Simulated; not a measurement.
# NbC (Niobocarbide) (Fm-3m): further runs

One crystal, NbC (Niobocarbide), is run at these levels: RPBE+D4, PBE; tasks: relaxation of cell and atoms, single point.

Everything below comes from runs of the program. Logs are shortened: lines on timing, memory, paths and dates and some standing lists are left out, and cuts for length are marked.

## (1) Starting point

It takes space group Fm-3m (No. 225, cubic). The conventional cell has a = 4.469 Å, b = 4.469 Å, c = 4.469 Å, α = 90.00°, β = 90.00°, γ = 90.00°. Around Nb (site symmetry m-3m) lie 6 C at 2.23 Å. C (site symmetry m-3m) is surrounded by 6 Nb at 2.23 Å.

## (2) Relaxation of cell and atoms, RPBE+D4

input.yaml

```yaml
crystal:
  lattice:
    - [0.0, 2.23455, 2.23455]
    - [2.23455, 0.0, 2.23455]
    - [2.23455, 2.23455, 0.0]
  atoms:
    - { symbol: Nb, position: [0.0, 0.0, 0.0] }
    - { symbol: C, position: [0.5, 0.5, 0.5] }
kpoints:
  mp_grid: { grid: [10, 10, 10] }
scf:
  occupations: { method: fermi_dirac, width: 0.05 }
hamiltonian:
  xc: rpbe
  dispersion: d4
  pseudopotentials: { kind: all_electron, lapw: { basis_error: 0.001 } }
output:
  forces: true
  stress: true
relax:
  f_tol: 0.02
  max_steps: 60
  cell: {}
```

Potentials or basis: all-electron LAPW, scalar-relativistic.

The run is started by

```console
dft run input.yaml --threads 1 --pin off --max-ram 3072MiB --backend cpu --events-out ev --progress --plain --runs-dir out
```

Standard output:

```text
Warning: RAYON_NUM_THREADS=1 ignored (pool sized by the plan → 1); use --threads N
The last accepted step is kept in <dir> (removed where the run ends without a failure and the disk answers)
LAPW: plane waves up to 8.959 Å⁻¹, error target 1.0e-3 eV per atom; small_component_spin mean_spin; C in spheres of 0.950 Å, 6 of its electrons in bands, Dirac shells []; Nb in spheres of 1.217 Å, 31 of its electrons in bands, Dirac shells [] (how accurate: hamiltonian.pseudopotentials.lapw.basis_error, Limitations)
Engine: dft, aarch64-unknown-linux-gnu
Pseudopotentials: kind: all_electron
Pseudopotential: Nb, LAPW, valence charge 31, lapw/all_electron/scalar/gaussian/Nb, Koelling and Harmon's equation, gaussian nucleus
Pseudopotential: C, LAPW, valence charge 6, lapw/all_electron/scalar/gaussian/C, Koelling and Harmon's equation, gaussian nucleus
Functional definition: RPBE
  parameter kappa = 0.804
  parameter beta = 0.06672455060314922
  exchange = rpbe_x(kappa = kappa, mu = beta*pi^2/3)
  correlation = pbe_c(beta = beta)
Crystal: 2 atoms, lattice volume = 22.315 Å³
Basis set: ecut = 305.77461926965935 eV, 283 PW (Γ), exchange–correlation at level 2
Bands: 23, of which v1, the nominal top of the filled ones, is band 19 counted from 1 (18 counted from 0)
Symmetry: 48 space group operations
Space group: Fm-3m (ITA 225), of the structure as read, at distance tolerance 2.8e-5 Å
k-points: 47 of 1000
Non-local potential: Nb, projectors of the file, none
Non-local potential: C, projectors of the file, none
Initial density: superposition of atomic densities (chi_scale 0.1, normalization cell, long waves kept (reshape's long-wave potential 0.00 eV rms))
Initial wavefunctions: plane waves of lowest kinetic energy (no species holds an atomic orbital)
Functional: x = rpbe, c = pbe(β = 0.06672455060314922)
iter 1 solved again at ethr=2.69e-2 eV; its pass at ethr=1.00e-1 eV (dr2=9.96e0 eV) is discarded
SCF iter   1: F=—  HF=-104996.869890 eV  |F-HF|=—  |Δ(HF+E_count)|=         —  Δρ=1.83e-1  dr2=9.96e0  ethr=2.69e-2  ⟨swp⟩=2.0  Hψ=6877  notcnv=0
preconditioner: auto → Kerker (q_TF=auto, 2.968 Å⁻¹)  [metal: Δε(μ)=0.046 eV  Ē_g=20.181 eV  σ=0.050 eV  W_gap=0.23  n_scr=14 (ndim 8)  ℏωp=30.4 eV  f_vac=0.000  D(μ)=0.60/eV (n_scr^D=0)]
iter 2 solved again at ethr=7.90e-4 eV; its pass at ethr=2.69e-2 eV (dr2=2.92e-1 eV) is discarded
SCF iter   2: F=—  HF=-104993.138630 eV  |F-HF|=—  |Δ(HF+E_count)|=    3.73e0  Δρ=3.49e-2  dr2=2.92e-1  ethr=7.90e-4  ⟨swp⟩=2.0  Hψ=5419  notcnv=0
preconditioner: auto → none  [insulator: Δε(μ)=0.301 eV  Ē_g=9.447 eV  σ=0.050 eV  W_gap=0.89  n_scr=14 (ndim 8)  ℏωp=23.6 eV  f_vac=0.000  D(μ)=0.26/eV (n_scr^D=0)  ε∞_Penn≈7.2]
SCF iter   3: F=—  HF=-104993.159314 eV  |F-HF|=—  |Δ(HF+E_count)|=         —  Δρ=1.51e-2  dr2=2.51e-2  ethr=7.90e-4  ⟨swp⟩=4.0  Hψ=9835  notcnv=0
the basis was enlarged: its passes take 157.2 KiB over the memory plan, 1 of 1 planned eigensolver slots
automatic band count: the SCF goes on with 27 bands, as 23 were too few: the levels above may hold too much charge
SCF iter   4: F=—  HF=-104993.158239 eV  |F-HF|=—  |Δ(HF+E_count)|=   1.08e-3  Δρ=3.61e-3  dr2=3.40e-3  ethr=6.78e-5  ⟨swp⟩=2.3  Hψ=3922  notcnv=0
SCF iter   5: F=—  HF=-104993.157733 eV  |F-HF|=—  |Δ(HF+E_count)|=   5.06e-4  Δρ=4.71e-4  dr2=5.53e-5  ethr=9.20e-6  ⟨swp⟩=2.0  Hψ=3516  notcnv=0
SCF iter   6: F=—  HF=-104993.157708 eV  |F-HF|=—  |Δ(HF+E_count)|=   2.52e-5  Δρ=4.26e-5  dr2=1.95e-7  ethr=1.49e-7  ⟨swp⟩=2.1  Hψ=3527  notcnv=0
SCF iter   7: F=—  HF=-104993.157706 eV  |F-HF|=—  |Δ(HF+E_count)|=   1.63e-6  Δρ=1.84e-5  dr2=8.50e-8  ethr=5.28e-10  ⟨swp⟩=3.0  Hψ=3710  notcnv=0
SCF iter   8: F=-104993.157706 eV  HF=-104993.157706 eV  |F-HF|=5.44e-9  |Δ(HF+E_count)|=   2.22e-8  Δρ=4.23e-6  dr2=4.50e-9  ethr=2.30e-10  ⟨swp⟩=2.0  Hψ=3516  notcnv=0
SCF 1 converged in 8 iterations: F = -104993.157706 eV  dr2 = 4.50e-9
relax step   1: F+E_penalty+E_count = -104993.15770624 eV  Δ(F+E_penalty+E_count) = +0.000e0 eV  max|allowed force component| = 1.315e-30 eV/Å  Δτ_max = 0.0000 Å  P = -3.998 GPa  Ω = 22.315 Å³  (8 SCF iters, accepted)
Crystal: 2 atoms, lattice volume = 21.885 Å³
Basis set: ecut = 309.7711855886974 eV, 283 PW (Γ), exchange–correlation at level 2
Bands: 27, of which v1, the nominal top of the filled ones, is band 19 counted from 1 (18 counted from 0)
Initial density: handed on by an earlier stage of this run
Initial wavefunctions: those handed on with the density
iter 1 solved again at ethr=3.61e-7 eV; its pass at ethr=1.00e-1 eV (dr2=1.34e-4 eV) is discarded
SCF iter   1: F=—  HF=-104993.160880 eV  |F-HF|=—  |Δ(HF+E_count)|=         —  Δρ=9.80e-4  dr2=1.54e-4  ethr=3.61e-7  ⟨swp⟩=4.0  Hψ=6754  notcnv=0
preconditioner: auto → none  [insulator: Δε(μ)=0.276 eV  Ē_g=14.199 eV  σ=0.050 eV  W_gap=0.86  n_scr=14 (ndim 8)  ℏωp=23.8 eV  f_vac=0.000  D(μ)=0.27/eV (n_scr^D=0)  ε∞_Penn≈3.8]
iter 2 solved again at ethr=2.88e-8 eV; its pass at ethr=3.61e-7 eV (dr2=1.07e-5 eV) is discarded
SCF iter   2: F=—  HF=-104993.160616 eV  |F-HF|=—  |Δ(HF+E_count)|=   2.64e-4  Δρ=2.84e-4  dr2=1.07e-5  ethr=2.88e-8  ⟨swp⟩=2.0  Hψ=5963  notcnv=0
SCF iter   3: F=—  HF=-104993.160604 eV  |F-HF|=—  |Δ(HF+E_count)|=   1.20e-5  Δρ=9.13e-5  dr2=1.81e-6  ethr=2.88e-8  ⟨swp⟩=2.9  Hψ=3608  notcnv=0
SCF iter   4: F=—  HF=-104993.160604 eV  |F-HF|=—  |Δ(HF+E_count)|=   2.64e-7  Δρ=6.88e-5  dr2=1.07e-6  ethr=4.89e-9  ⟨swp⟩=2.2  Hψ=3530  notcnv=0
SCF iter   5: F=—  HF=-104993.160604 eV  |F-HF|=—  |Δ(HF+E_count)|=   9.42e-8  Δρ=3.05e-5  dr2=2.01e-7  ethr=2.90e-9  ⟨swp⟩=2.0  Hψ=3516  notcnv=0
SCF iter   6: F=-104993.160604 eV  HF=-104993.160604 eV  |F-HF|=7.64e-9  |Δ(HF+E_count)|=   5.85e-9  Δρ=6.95e-6  dr2=1.07e-8  ethr=5.44e-10  ⟨swp⟩=2.0  Hψ=3516  notcnv=0
SCF 2 converged in 6 iterations: F = -104993.160604 eV  dr2 = 1.07e-8
relax step   2: F+E_penalty+E_count = -104993.16060384 eV  Δ(F+E_penalty+E_count) = -2.898e-3 eV  max|allowed force component| = 1.512e-30 eV/Å  Δτ_max = 0.0000 Å  P = +1.941 GPa  Ω = 21.885 Å³  (6 SCF iters, accepted)
Crystal: 2 atoms, lattice volume = 22.024 Å³
Basis set: ecut = 308.4677799155189 eV, 283 PW (Γ), exchange–correlation at level 2
iter 1 solved again at ethr=3.66e-8 eV; its pass at ethr=1.00e-1 eV (dr2=1.35e-5 eV) is discarded
SCF iter   1: F=—  HF=-104993.161455 eV  |F-HF|=—  |Δ(HF+E_count)|=         —  Δρ=3.17e-4  dr2=1.62e-5  ethr=3.66e-8  ⟨swp⟩=5.0  Hψ=6825  notcnv=0
preconditioner: auto → none  [insulator: Δε(μ)=0.277 eV  Ē_g=14.132 eV  σ=0.050 eV  W_gap=0.86  n_scr=14 (ndim 8)  ℏωp=23.7 eV  f_vac=0.000  D(μ)=0.27/eV (n_scr^D=0)  ε∞_Penn≈3.8]
iter 2 solved again at ethr=3.54e-9 eV; its pass at ethr=3.66e-8 eV (dr2=1.31e-6 eV) is discarded
SCF iter   2: F=—  HF=-104993.161424 eV  |F-HF|=—  |Δ(HF+E_count)|=   3.01e-5  Δρ=9.55e-5  dr2=1.31e-6  ethr=3.54e-9  ⟨swp⟩=2.0  Hψ=5963  notcnv=0
SCF iter   3: F=—  HF=-104993.161423 eV  |F-HF|=—  |Δ(HF+E_count)|=   1.03e-6  Δρ=4.01e-5  dr2=4.10e-7  ethr=3.53e-9  ⟨swp⟩=2.9  Hψ=3607  notcnv=0
SCF iter   4: F=-104993.161423 eV  HF=-104993.161423 eV  |F-HF|=3.91e-8  |Δ(HF+E_count)|=   1.44e-7  Δρ=2.00e-5  dr2=7.62e-8  ethr=1.11e-9  ⟨swp⟩=2.0  Hψ=3516  notcnv=0
SCF 3 converged in 4 iterations: F = -104993.161423 eV  dr2 = 7.62e-8
relax step   3: F+E_penalty+E_count = -104993.16142324 eV  Δ(F+E_penalty+E_count) = -8.194e-4 eV  max|allowed force component| = 1.512e-30 eV/Å  Δτ_max = 0.0000 Å  P = -0.037 GPa  Ω = 22.024 Å³  (4 SCF iters, accepted)
iter 1 solved again at ethr=2.07e-10 eV; its pass at ethr=1.00e-1 eV (dr2=7.64e-8 eV) is discarded
SCF iter   1: F=—  HF=-104993.161425 eV  |F-HF|=—  |Δ(HF+E_count)|=         —  Δρ=2.00e-5  dr2=7.66e-8  ethr=2.07e-10  ⟨swp⟩=4.0  Hψ=6415  notcnv=0
preconditioner: auto → none  [insulator: Δε(μ)=0.277 eV  Ē_g=14.131 eV  σ=0.050 eV  W_gap=0.86  n_scr=14 (ndim 8)  ℏωp=23.7 eV  f_vac=0.000  D(μ)=0.27/eV (n_scr^D=0)  ε∞_Penn≈3.8]
SCF iter   2: F=-104993.161424 eV  HF=-104993.161424 eV  |F-HF|=3.65e-8  |Δ(HF+E_count)|=   1.93e-6  Δρ=1.10e-5  dr2=2.66e-8  ethr=2.07e-10  ⟨swp⟩=3.0  Hψ=3650  notcnv=0
SCF 4 converged in 2 iterations: F = -104993.161424 eV  dr2 = 2.66e-8
relax step   4: F+E_penalty+E_count = -104993.16142352 eV  Δ(F+E_penalty+E_count) = -2.844e-7 eV  max|allowed force component| = 6.738e-31 eV/Å  Δτ_max = 0.0000 Å  P = -0.043 GPa  Ω = 22.024 Å³  stress off target by 4.29e-2 GPa  SCF on the basis re-selected at this cell (its energy is not comparable with the rows above)  (2 SCF iters)
basis re-selected at this cell: Δ(F+E_penalty+E_count) = -2.844e-7 eV, ΔP = -0.006 GPa vs the last step (what re-selecting the basis moved, after the strain that the cell walked since its last selection, with what the two solves' SCF thresholds leave and, on support functions, any second-order correction that the steps lacked; it is no measure of the basis error at this ecutwfc). This SCF's stress stands 4.29e-2 GPa from its target on what of the cell is left free (relax.cell.stress_tol is 5.00e-2 GPa) and its largest allowed force component is 6.74e-31 eV/Å (relax.f_tol is 2.00e-2 eV/Å): within both
SCF converged after 2 iterations
Free energy (F): -104993.161424 eV
Harris-Foulkes:  -104993.161424 eV  (|F-HF|=3.65e-8)
Internal energy: -104993.158639 eV  (E = F + TS)
E sigma→0 (E₀):  -104993.160031 eV
Entropy (-TS):   -0.002784 eV (-1.392 meV/atom)
Fermi energy:    20.942178 eV
--- Per-component energies (eV) ---
  E_band       = -4979.442825
  E_kinetic    = 108588.309284
  E_xc         = -3396.425841
  E_electrostatic = -210183.676325  (all electrons and nuclei)
  E_disp       = -1.365757  (pairwise vdW)
  E_smearing   = -0.002784  (= −TS)
  E_closure    = 0.000000  (closes the sum)
  E_atoms      = -104972.316268  (free atoms, spherical and without spin; not in F)
  Σ components = -104993.161424   (vs F -104993.161424, Δ=0.00e0)
  Basis errors (estimates in eV, not in F): energy 3.9e-4 per atom: plane waves 3.6e-4 (2.1e-4 summed), levels above the bands 1.9e-127, relativity 3.8e-8, radial functions 3.7e-5, core shells 1.8e-13; eigenvalues (radial functions only) 2.5e-5; not estimated: angular momenta, meshes, grids; target (lapw.basis_error) 1.0e-3; muffin-tin radii C 0.946 Å, Nb 1.212 Å
--- Forces (eV/Å), atoms counted from 1 ---
  atom   1  Nb    -0.00000000     0.00000000     0.00000000
  atom   2  C      0.00000000    -0.00000000    -0.00000000
  max |Σ_I F_I| component: 9.86e-31 eV/Å
--- Stress (GPa, compression-positive) ---
       -0.042863      -0.000000      -0.000000
       -0.000000      -0.042863      -0.000000
       -0.000000      -0.000000      -0.042863
  P = ⅓ Tr σ = -0.0429 GPa (-0.429 kbar)
--- Relaxed structure (3 steps of the walk, 3 accepted, 1 SCFs on fresh bases) ---
  F+E_penalty+E_count = -104993.16142352 eV   max|allowed force component| = 6.738e-31 eV/Å   (the final SCF, on the basis selected at the relaxed cell)
  cell:  # Å, volume = 22.0236 Å³
    - [4.627632803313371e-36, 2.224773946202512, 2.224773946202512]
    - [2.224773946202512, -8.057057027016153e-34, 2.224773946202512]
    - [2.224773946202512, 2.224773946202512, -1.734118313929797e-34]
  atoms:
    - { symbol: Nb, position: [-3.0300720327291156e-36, 3.030072032729006e-36, 3.030072032728962e-36] }
    - { symbol: C, position: [0.5, 0.5, 0.5] }
```

It took 24 s on 1 thread of Arm Neoverse V1, shared host; peak memory 0.31 GiB.

Results:

```yaml
Free_energy: -104993.1614 eV
Relaxed_volume: 11.01 Å³/atom
Relaxed_cell: a = 3.146 Å, b = 3.146 Å, c = 3.146 Å, α = 60.00°, β = 60.00°, γ = 60.00°
Space_group_after_relaxing_to_0.05_Å: Fm-3m (No. 225)
Energy_gained_by_relaxing: 1.9 meV/atom
Ionic_steps: 4
Pressure_after_relaxing: 0.0 GPa
```

The path:
| step | energy change (eV) | largest force (eV/Å) | volume (Å³) |
| --- | --- | --- | --- |
| 1 | 0.0000 | 0.0000 | 22.32 |
| 2 | -0.0029 | 0.0000 | 21.88 |
| 3 | -0.0037 | 0.0000 | 22.02 |
| 4 | -0.0037 | 0.0000 | 22.02 |

Final structure:
```cif
data_structure
_symmetry_space_group_name_H-M 'P 1'
_symmetry_Int_Tables_number 1
_cell_length_a 3.1463
_cell_length_b 3.1463
_cell_length_c 3.1463
_cell_angle_alpha 60.000
_cell_angle_beta 60.000
_cell_angle_gamma 60.000
_cell_volume 22.02
loop_
_atom_site_label
_atom_site_type_symbol
_atom_site_fract_x
_atom_site_fract_y
_atom_site_fract_z
_atom_site_occupancy
Nb1 Nb 0.00000 0.00000 0.00000 1
C1 C 0.50000 0.50000 0.50000 1
```

[end of part 1 of 2]
